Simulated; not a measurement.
# MgSi (C2/m): a series of runs

Aim: see how the results for MgSi move with the level of theory and the settings. Levels: LDA, r2SCAN. Tasks: band structure, single point, equation of state.

Program: an electronic-structure code. These are calculated values, not measurements. Logs are shortened: lines on timing, memory, paths and dates and some standing lists are left out, and cuts for length are marked.

## (1) Starting point

It takes space group C2/m (No. 12, monoclinic). The conventional cell has a = 10.661 Å, b = 2.966 Å, c = 4.776 Å, α = 90.00°, β = 110.25°, γ = 90.00°. Around Si (site symmetry m) lie 2 Si at 2.58 Å and 5 Mg at 2.82 to 2.92 Å. Around Mg (site symmetry m) lie 7 Si at 2.82 to 2.99 Å and 3 Mg at 2.97 to 3.07 Å.

The cell comes from a database or a generator and needn't be the stable form of this composition.

## (2) Band structure, LDA

Input file input.yaml:

```yaml
crystal:
  lattice:
    - [5.330401, -1.48281, 0.0]
    - [5.330401, 1.48281, 0.0]
    - [-1.652705, 0.0, 4.480628]
  atoms:
    - { symbol: Si, position: [0.347517, 0.347517, 0.158369] }
    - { symbol: Si, position: [0.652483, 0.652483, 0.841631] }
    - { symbol: Mg, position: [0.105793, 0.105793, 0.314048] }
    - { symbol: Mg, position: [0.894207, 0.894207, 0.685952] }
hamiltonian:
  xc: lda
  pseudopotentials: { kind: paw }
kpoints:
  mp_grid: { grid: [9, 9, 6] }
  band_path:
    path:
      - [[0.0, 0.5, 0.0], [0.0, 0.0, 0.0], [0.0, 0.0, -0.5]]
      - [[0.0, 0.5, -0.5], [0.0, 0.0, 0.0], [-0.5, -0.5, 0.5]]
      - [[-0.5, 0.0, 0.5], [0.0, 0.0, 0.0], [-0.5, -0.5, 0.0]]
      - [[-0.5, 0.0, 0.0], [0.0, 0.0, 0.0]]
    npoints: 14
scf:
  occupations: { method: fermi_dirac, width: 0.05 }
  n_extra_bands: 10
output:
  forces: true
  stress: true
  eigenvalues: true
  fatbands: true
  write_density: true
  write_potential: true
  elf: true
  volumetric_format: npy
```

Potentials or basis: built-in PAW.

Run with:

```sh
dft run input.yaml --threads 2 --pin off --max-ram 5632MiB --backend cpu --events-out ev --progress --plain --runs-dir out
```

Output:

```text
Warning: RAYON_NUM_THREADS=2 ignored (pool sized by the plan → 2); use --threads N
scf.n_extra_bands = 10 over 14 filled bands (N_el = 28.0): the run solves 24 bands
Engine: dft, x86_64-unknown-linux-gnu
Pseudopotentials: kind: paw
Pseudopotential: Si, paw, valence charge 4, recommended cutoff 420 eV (normal), Si.paw
Pseudopotential: Mg, paw, valence charge 10, recommended cutoff 420 eV (normal), Mg.paw
Functional definition: SPW92
  exchange = slater_x
  correlation = pw_c
Crystal: 4 atoms, lattice volume = 70.830 Å³
Basis set: ecut = 420 eV, 1375 PW (Γ)
Bands: 24, of which v1, the nominal top of the filled ones, is band 14 counted from 1 (13 counted from 0)
Symmetry: 4 space group operations
Space group: C2/m (ITA 12), of the structure as read, at distance tolerance 4.1e-5 Å
k-points: 140 of 486
Non-local potential: Si, projectors of the file, l = 0: 2, l = 1: 2, l = 2: 2
Non-local potential: Mg, projectors of the file, l = 0: 3, l = 1: 2, l = 2: 1
PAW form: soft (Blöchl's): semilocal exchange-correlation on the pseudo side does not see the compensation charge
PAW frozen core: Si, regenerated for the run's functional, and the local potential with it (the file was generated under x = pbe(κ = 0.804, μ = 0.2195149727645171), c = pbe(β = 0.06672455060314922))
PAW frozen core: Mg, regenerated for the run's functional, and the local potential with it (the file was generated under x = pbe(κ = 0.804, μ = 0.2195149727645171), c = pbe(β = 0.06672455060314922))
PAW one-centre angular grid: Si, 110 points (default); XC on 64 Gauss nodes
PAW one-centre angular grid: Mg, 110 points (default); XC on 64 Gauss nodes
Initial density: superposition of atomic densities (neutral atoms: chi_scale 0, normalization atom), corrected by the library's trained network
Initial wavefunctions: pseudopotential atomic-orbital guess
Functional: x = slater, c = lda
SCF iter   1: F=—  HF=-5020.385916 eV  |F-HF|=—  |Δ(HF+E_count)|=         —  Δρ=5.79e-3  dr2=1.29e-2  ethr=1.77e-3  ⟨swp⟩=5.3  Hψ=16286  notcnv=0  defer=132
preconditioner: auto → Kerker (q_TF=auto, 2.337 Å⁻¹)  [metal: Δε(μ)=0.008 eV  Ē_g=9.793 eV  σ=0.050 eV  W_gap=0.04  n_scr=12 (ndim 8)  ℏωp=15.3 eV  f_vac=0.000  D(μ)=1.55/eV (n_scr^D=6)]
SCF iter   2: F=—  HF=-5020.376843 eV  |F-HF|=—  |Δ(HF+E_count)|=   9.07e-3  Δρ=2.79e-3  dr2=3.97e-3  ethr=4.60e-5  ⟨swp⟩=2.0  Hψ=7320  notcnv=0  defer=435
SCF iter   3: F=—  HF=-5020.375509 eV  |F-HF|=—  |Δ(HF+E_count)|=   1.33e-3  Δρ=7.33e-4  dr2=4.99e-4  ethr=1.42e-5  ⟨swp⟩=2.8  Hψ=5344  notcnv=0  defer=435
SCF iter   4: F=—  HF=-5020.375363 eV  |F-HF|=—  |Δ(HF+E_count)|=   1.47e-4  Δρ=1.52e-4  dr2=1.01e-5  ethr=1.78e-6  ⟨swp⟩=2.9  Hψ=4952  notcnv=0  defer=435
SCF iter   5: F=—  HF=-5020.375356 eV  |F-HF|=—  |Δ(HF+E_count)|=   6.60e-6  Δρ=5.26e-5  dr2=1.57e-6  ethr=3.61e-8  ⟨swp⟩=2.0  Hψ=4079  notcnv=0  defer=435
SCF iter   6: F=-5020.375355 eV  HF=-5020.375355 eV  |F-HF|=6.87e-8  |Δ(HF+E_count)|=   1.06e-6  Δρ=1.18e-5  dr2=6.96e-8  ethr=3.57e-10  ⟨swp⟩=11.2  Hψ=22485  notcnv=0
SCF 1 converged in 6 iterations: F = -5020.375355 eV  dr2 = 6.96e-8
NSCF: frozen V_eff on 102 k-points
SCF converged after 6 iterations
Free energy (F): -5020.375355 eV
Harris-Foulkes:  -5020.375355 eV  (|F-HF|=6.87e-8)
Internal energy: -5020.362891 eV  (E = F + TS)
E sigma→0 (E₀):  -5020.369123 eV
Entropy (-TS):   -0.012464 eV (-3.116 meV/atom)
Fermi energy:    7.797604 eV
--- Per-component energies (eV) ---
  E_band       = -649.992662
  E_kinetic    = 232.396096
  E_local      = -3308.319655  (includes V_loc(G=0)·N_el)
  E_nonlocal   = 246.372562
  E_hartree    = 1206.026778
  E_xc         = -167.925362
  E_vxc        = -170.002586  (∫ρ·V_xc dr)
  E_paw        = -1513.946334  (= ΣΔE_a)
  E_vpaw       = -62.478451  (= ΣTr[D̂ρ^β])
  E_aug_tail   = 0.000014  (compensation charges beyond the density's cutoff)
  E_ewald      = -1715.436612
  E_core_change = 0.469620  (= ΣΔE_core)
  E_smearing   = -0.012464  (= −TS)
  E_closure    = 0.000000  (closes the sum)
  Σ components = -5020.375355   (vs F -5020.375355, Δ=0.00e0)
--- Forces (eV/Å), atoms counted from 1 ---
  atom   1  Si    -0.14252109     0.00000000    -0.13733754
  atom   2  Si     0.14252109    -0.00000000     0.13733754
  atom   3  Mg     0.02690314     0.00000000    -0.00525262
  atom   4  Mg    -0.02690314    -0.00000000     0.00525262
  max |Σ_I F_I| component: 8.67e-19 eV/Å
--- Stress (GPa, compression-positive) ---
       -4.749191       0.000000      -0.566972
        0.000000       0.465843       0.000000
       -0.566972       0.000000      -3.783737
  P = ⅓ Tr σ = -2.6890 GPa (-26.890 kbar)
--- Band table (eV; the first three rows and the last of 140) ---
  k-point 0: bands = ["-67.5429", "-67.5412", "-34.9818", "-34.9670", "-34.9646", "-34.9592", "-34.9590", "-34.9589", "-3.5730", "1.2224", "2.7906", "4.6139", "5.0540", "7.0261", "7.3352", "11.4221", "13.5407", "13.6225", "14.1956", "14.4186", "15.8858", "17.0446", "18.5602", "18.6312"]
  k-point 1: bands = ["-67.5428", "-67.5413", "-34.9808", "-34.9684", "-34.9637", "-34.9598", "-34.9595", "-34.9584", "-3.4371", "0.7370", "3.1898", "3.7643", "5.0045", "7.7156", "8.7085", "11.4173", "11.4220", "13.7749", "14.3175", "16.0160", "16.5415", "16.8524", "17.9143", "18.1748"]
  k-point 2: bands = ["-67.5425", "-67.5416", "-34.9781", "-34.9710", "-34.9627", "-34.9611", "-34.9598", "-34.9580", "-3.0974", "-0.0788", "2.9022", "3.6627", "5.1740", "8.8730", "9.9756", "11.2077", "11.4115", "14.1302", "14.3698", "15.1444", "16.2693", "16.8162", "17.1821", "17.2734"]
  k-point 139: bands = ["-67.5423", "-67.5411", "-34.9813", "-34.9693", "-34.9638", "-34.9631", "-34.9613", "-34.9593", "-2.6382", "0.5865", "1.4579", "2.6555", "7.9516", "9.4036", "9.7800", "11.7377", "11.8296", "12.1099", "13.9846", "15.2529", "15.5312", "15.7101", "16.2877", "16.9097"]
```

Run time: 2.9 s. Hardware: 2 threads of AMD EPYC 9R45 (Zen 5), shared host; peak memory 0.47 GiB.

What came out:

| Quantity | Value |
| --- | --- |
| Free energy | -5020.3754 eV |
| Pressure | -2.7 GPa |
| Largest force | 0.198 eV/Å |
| Band gap on the k mesh | none (metal or under the smearing width) |

Forces in eV/Å, atoms in the order of the input:
```
Si  -0.143  0.000 -0.137
Si   0.143  0.000  0.137
Mg   0.027  0.000 -0.005
Mg  -0.027  0.000  0.005
```

Stress tensor (GPa, compression positive):
```
-4.75  0.00 -0.57
 0.00  0.47  0.00
-0.57  0.00 -3.78
```

Levels at the corners of the path, in eV from the Fermi level:
```tsv
point	band 11	band 12	band 13	band 14	band 15	band 16	band 17	band 18
X	-3.92	-3.62	-0.71	-0.04	0.67	0.76	1.06	2.11
Γ	-5.01	-3.18	-2.74	-0.77	-0.46	3.62	5.74	5.82
Y	-5.08	-4.29	-1.82	-0.07	3.61	4.39	4.71	6.12
L	-4.01	-3.54	-2.78	-1.91	0.18	0.35	1.61	2.49
Γ	-5.01	-3.18	-2.74	-0.77	-0.46	3.62	5.74	5.82
Z	-6.54	-5.34	0.00	1.75	3.63	3.84	3.94	5.93
N	-4.01	-3.54	-2.78	-1.91	0.18	0.35	1.61	2.49
Γ	-5.01	-3.18	-2.74	-0.77	-0.46	3.62	5.74	5.82
M	-4.15	-3.00	-1.51	0.67	1.59	2.98	3.29	3.76
R	-3.92	-3.62	-0.71	-0.04	0.67	0.76	1.06	2.11
Γ	-5.01	-3.18	-2.74	-0.77	-0.46	3.62	5.74	5.82
```

Caveat: the PAW data sets come from PBE, with cores solved anew for the run's functional, which leaves a small shift of forces and pressure.

## (3) Single point, LDA, 16.64 Å³/atom (volume scaled by 0.94)

Input file input.yaml:

```yaml
crystal:
  lattice:
    - [5.2215867735, -1.4525400779, 0.0]
    - [5.2215867735, 1.4525400779, 0.0]
    - [-1.6189668598, 0.0, 4.3891609471]
  atoms:
    - { symbol: Si, position: [0.347517, 0.347517, 0.158369] }
    - { symbol: Si, position: [0.652483, 0.652483, 0.841631] }
    - { symbol: Mg, position: [0.105793, 0.105793, 0.314048] }
    - { symbol: Mg, position: [0.894207, 0.894207, 0.685952] }
hamiltonian:
  xc: lda
  pseudopotentials: { kind: paw }
kpoints:
  mp_grid: { grid: [9, 9, 6] }
scf:
  occupations: { method: fermi_dirac, width: 0.05 }
output:
  forces: true
  stress: true
  eigenvalues: true
```

Potentials or basis: built-in PAW.

Run with:

```sh
dft run input.yaml --threads 2 --pin off --max-ram 5632MiB --backend cpu --events-out ev --progress --plain --runs-dir out
```

Run time: 1.3 s. Hardware: 2 threads of AMD EPYC 9R45 (Zen 5), shared host; peak memory 0.42 GiB.

Results (log left out):

| Quantity | Value |
| --- | --- |
| Free energy | -5020.3943 eV |
| Pressure | 1.5 GPa |
| Largest force | 0.066 eV/Å |
| Band gap on the k mesh | none (metal or under the smearing width) |

Caveat: the PAW data sets come from PBE, with cores solved anew for the run's functional, which leaves a small shift of forces and pressure.

## (4) Single point, LDA, 17.00 Å³/atom (volume scaled by 0.96)

Changes to input.yaml since step 3:

```diff
@@ -2,5 +2,5 @@
   lattice:
-    - [5.2215867735, -1.4525400779, 0.0]
-    - [5.2215867735, 1.4525400779, 0.0]
-    - [-1.6189668598, 0.0, 4.3891609471]
+    - [5.2583597229, -1.4627695704, 0.0]
+    - [5.2583597229, 1.4627695704, 0.0]
+    - [-1.6303684105, 0.0, 4.4200715497]
   atoms:
```

Run with:

```sh
dft run input.yaml --threads 2 --pin off --max-ram 5632MiB --backend cpu --events-out ev --progress --plain --runs-dir out
```

Wall time 1.3 s (2 threads of AMD EPYC 9R45 (Zen 5), shared host); peak memory 0.42 GiB.

The run converged. Its results:

- Free energy: -5020.4005 eV
- Pressure: -0.1 GPa
- Largest force: 0.114 eV/Å
- Band gap on the k mesh: none (metal or under the smearing width)

Caveat: the PAW data sets come from PBE, with cores solved anew for the run's functional, which leaves a small shift of forces and pressure.

## (5) Single point, LDA, 17.35 Å³/atom (volume scaled by 0.98)

Changes to input.yaml since step 4:

```diff
@@ -2,5 +2,5 @@
   lattice:
-    - [5.2583597229, -1.4627695704, 0.0]
-    - [5.2583597229, 1.4627695704, 0.0]
-    - [-1.6303684105, 0.0, 4.4200715497]
+    - [5.2946254187, -1.4728579552, 0.0]
+    - [5.2946254187, 1.4728579552, 0.0]
+    - [-1.6416126859, 0.0, 4.450555765]
   atoms:
```

Run with:

```sh
dft run input.yaml --threads 2 --pin off --max-ram 5632MiB --backend cpu --events-out ev --progress --plain --runs-dir out
```

Wall time 1.4 s (2 threads of AMD EPYC 9R45 (Zen 5), shared host); peak memory 0.43 GiB.

The run converged. Its results:

* Free energy: -5020.3937 eV
* Pressure: -1.4 GPa
* Largest force: 0.158 eV/Å
* Band gap on the k mesh: none (metal or under the smearing width)

Caveat: the PAW data sets come from PBE, with cores solved anew for the run's functional, which leaves a small shift of forces and pressure.

## (6) Single point, LDA, 17.71 Å³/atom

Changes to input.yaml since step 5:

```diff
@@ -2,5 +2,5 @@
   lattice:
-    - [5.2946254187, -1.4728579552, 0.0]
-    - [5.2946254187, 1.4728579552, 0.0]
-    - [-1.6416126859, 0.0, 4.450555765]
+    - [5.330401, -1.48281, 0.0]
+    - [5.330401, 1.48281, 0.0]
+    - [-1.652705, 0.0, 4.480628]
   atoms:
@@ -21 +21,5 @@
   eigenvalues: true
+  write_density: true
+  write_potential: true
+  elf: true
+  volumetric_format: npy
```

Potentials or basis: built-in PAW.

Run with:

```sh
dft run input.yaml --threads 2 --pin off --max-ram 5632MiB --backend cpu --events-out ev --progress --plain --runs-dir out
```

It took 1.8 s on 2 threads of AMD EPYC 9R45 (Zen 5), shared host; peak memory 0.44 GiB.

The run converged. Its results:

```
Free energy            : -5020.3754 eV
Pressure               : -2.7 GPa
Largest force          : 0.198 eV/Å
Band gap on the k mesh : none (metal or under the smearing width)
```

Caveat: the PAW data sets come from PBE, with cores solved anew for the run's functional, which leaves a small shift of forces and pressure.

## (7) Single point, LDA, 18.06 Å³/atom (volume scaled by 1.02)

Changes to input.yaml since step 6:

```diff
@@ -2,5 +2,5 @@
   lattice:
-    - [5.330401, -1.48281, 0.0]
-    - [5.330401, 1.48281, 0.0]
-    - [-1.652705, 0.0, 4.480628]
+    - [5.3657026977, -1.49263022, 0.0]
+    - [5.3657026977, 1.49263022, 0.0]
+    - [-1.6636503852, 0.0, 4.5103018979]
   atoms:
@@ -21,5 +21 @@
   eigenvalues: true
-  write_density: true
-  write_potential: true
-  elf: true
-  volumetric_format: npy
```

Run with:

```sh
dft run input.yaml --threads 2 --pin off --max-ram 5632MiB --backend cpu --events-out ev --progress --plain --runs-dir out
```

It took 1.4 s on 2 threads of AMD EPYC 9R45 (Zen 5), shared host; peak memory 0.43 GiB.

Results (log left out):

* Free energy: -5020.3466 eV
* Pressure: -3.8 GPa
* Largest force: 0.234 eV/Å
* Band gap on the k mesh: none (metal or under the smearing width)

Caveat: the PAW data sets come from PBE, with cores solved anew for the run's functional, which leaves a small shift of forces and pressure.

## (8) Single point, LDA, 18.42 Å³/atom (volume scaled by 1.04)

Changes to input.yaml since step 7:

```diff
@@ -2,5 +2,5 @@
   lattice:
-    - [5.3657026977, -1.49263022, 0.0]
-    - [5.3657026977, 1.49263022, 0.0]
-    - [-1.6636503852, 0.0, 4.5103018979]
+    - [5.4005458993, -1.5023228956, 0.0]
+    - [5.4005458993, 1.5023228956, 0.0]
+    - [-1.6744536125, 0.0, 4.5395903932]
   atoms:
```

Run with:

```sh
dft run input.yaml --threads 2 --pin off --max-ram 5632MiB --backend cpu --events-out ev --progress --plain --runs-dir out
```

Run time: 1.4 s. Hardware: 2 threads of AMD EPYC 9R45 (Zen 5), shared host; peak memory 0.43 GiB.

Results (log left out):

| Item | Value |
| --- | --- |
| Free energy | -5020.3084 eV |
| Pressure | -4.8 GPa |
| Largest force | 0.267 eV/Å |
| Band gap on the k mesh | none (metal or under the smearing width) |

Caveat: the PAW data sets come from PBE, with cores solved anew for the run's functional, which leaves a small shift of forces and pressure.

## (9) Single point, LDA, 18.77 Å³/atom (volume scaled by 1.06)

Changes to input.yaml since step 8:

```diff
@@ -2,5 +2,5 @@
   lattice:
-    - [5.4005458993, -1.5023228956, 0.0]
-    - [5.4005458993, 1.5023228956, 0.0]
-    - [-1.6744536125, 0.0, 4.5395903932]
+    - [5.4349452083, -1.5118920892, 0.0]
+    - [5.4349452083, 1.5118920892, 0.0]
+    - [-1.6851192097, 0.0, 4.5685057613]
   atoms:
```

Potentials or basis: built-in PAW.

Run with:

```sh
dft run input.yaml --threads 2 --pin off --max-ram 5632MiB --backend cpu --events-out ev --progress --plain --runs-dir out
```

Run time: 1.4 s. Hardware: 2 threads of AMD EPYC 9R45 (Zen 5), shared host; peak memory 0.44 GiB.

It converged, with:

| Quantity | Value |
| --- | --- |
| Free energy | -5020.2618 eV |
| Pressure | -5.7 GPa |
| Largest force | 0.297 eV/Å |
| Band gap on the k mesh | none (metal or under the smearing width) |

Caveat: the PAW data sets come from PBE, with cores solved anew for the run's functional, which leaves a small shift of forces and pressure.

## (10) Equation of state, LDA

This step only gathers the single runs of the series.

What came out:

```
Equilibrium volume                        : 16.99 Å³/atom
Bulk modulus at fixed shape and positions : 71 GPa
Pressure derivative of the bulk modulus   : 4.2
```

Energy against volume, from the lowest point:
```tsv
volume (Å³/atom)	energy (meV/atom)
16.645	1.55
16.999	0.00
17.353	1.69
17.707	6.28
18.062	13.48
18.416	23.02
18.770	34.66
```

Caveat: the cell was scaled at fixed shape and fractional positions, which overstates the stiffness of a crystal with free parameters, most of all of layers and chains.

## (11) Band structure, r2SCAN

Input file input.yaml:

```yaml
crystal:
  lattice:
    - [5.330401, -1.48281, 0.0]
    - [5.330401, 1.48281, 0.0]
    - [-1.652705, 0.0, 4.480628]
  atoms:
    - { symbol: Si, position: [0.347517, 0.347517, 0.158369] }
    - { symbol: Si, position: [0.652483, 0.652483, 0.841631] }
    - { symbol: Mg, position: [0.105793, 0.105793, 0.314048] }
    - { symbol: Mg, position: [0.894207, 0.894207, 0.685952] }
hamiltonian:
  xc: r2scan
  pseudopotentials: { kind: paw }
kpoints:
  mp_grid: { grid: [9, 9, 6] }
  band_path:
    path:
      - [[0.0, 0.5, 0.0], [0.0, 0.0, 0.0], [0.0, 0.0, -0.5]]
      - [[0.0, 0.5, -0.5], [0.0, 0.0, 0.0], [-0.5, -0.5, 0.5]]
      - [[-0.5, 0.0, 0.5], [0.0, 0.0, 0.0], [-0.5, -0.5, 0.0]]
      - [[-0.5, 0.0, 0.0], [0.0, 0.0, 0.0]]
    npoints: 14
scf:
  occupations: { method: fermi_dirac, width: 0.05 }
  n_extra_bands: 10
output:
  forces: true
  stress: true
  eigenvalues: true
  fatbands: false
```

Run with:

```sh
dft run input.yaml --threads 2 --pin off --max-ram 5632MiB --backend cpu --events-out ev --progress --plain --runs-dir out
```

It took 5.8 s on 2 threads of AMD EPYC 9R45 (Zen 5), shared host; peak memory 0.84 GiB.

Results (log left out):

```yaml
Free_energy: -5130.4728 eV
Pressure: -0.7 GPa
Largest_force: 0.216 eV/Å
Band_gap_on_the_k_mesh: none (metal or under the smearing width)
```

Forces on the atoms (eV/Å):
```
Si  -0.185  0.000 -0.112
Si   0.185  0.000  0.112
Mg   0.028  0.000 -0.035
Mg  -0.028  0.000  0.035
```

Stress tensor (GPa, compression positive):
```
-3.16  0.00 -0.24
 0.00  3.22  0.00
-0.24  0.00 -2.29
```

Levels at the corners of the path, in eV from the Fermi level:
| point | band 12 | band 13 | band 14 | band 15 | band 16 | band 17 |
| --- | --- | --- | --- | --- | --- | --- |
| X | -3.82 | -0.91 | -0.14 | 0.69 | 0.77 | 1.10 |
| Γ | -3.52 | -3.06 | -0.75 | -0.29 | 3.91 | 6.22 |
| Y | -4.59 | -2.02 | -0.01 | 3.90 | 4.71 | 5.09 |
| L | -3.83 | -3.08 | -2.03 | 0.14 | 0.37 | 1.85 |
| Γ | -3.52 | -3.06 | -0.75 | -0.29 | 3.91 | 6.22 |
| Z | -5.71 | -0.08 | 1.86 | 3.92 | 4.06 | 4.33 |
| N | -3.83 | -3.08 | -2.03 | 0.14 | 0.37 | 1.85 |
| Γ | -3.52 | -3.06 | -0.75 | -0.29 | 3.91 | 6.22 |
| M | -3.14 | -1.72 | 0.85 | 1.74 | 3.08 | 3.55 |
| R | -3.82 | -0.91 | -0.14 | 0.69 | 0.77 | 1.10 |
| Γ | -3.52 | -3.06 | -0.75 | -0.29 | 3.91 | 6.22 |

Caveat: the PAW data sets come from PBE, with cores solved anew for the run's functional, which leaves a small shift of forces and pressure.

## (12) Summary

| task | level | cutoff (eV) | points for each segment of the path | gap on the mesh (eV) | pressure (GPa) | largest force (eV/Å) |
| --- | --- | --- | --- | --- | --- | --- |
| band structure | LDA | 420 | 14 | none | -2.7 | 0.20 |
| equation of state | LDA | 420 | - | - | - | - |
| band structure | r2SCAN | 500 | 14 | none | -0.7 | 0.22 |

Alike in all rows: potentials or basis built-in PAW; no spin polarisation; cell as given; k mesh 9 × 9 × 6; smearing fermi-dirac 0.05 eV.

Caveats: the PAW data sets come from PBE, with cores solved anew for the run's functional, which leaves a small shift of forces and pressure (some runs); the cell was scaled at fixed shape and fractional positions, which overstates the stiffness of a crystal with free parameters, most of all of layers and chains (some runs).

Total energies depend on the potentials used, so only differences within one code and one set of settings carry meaning.
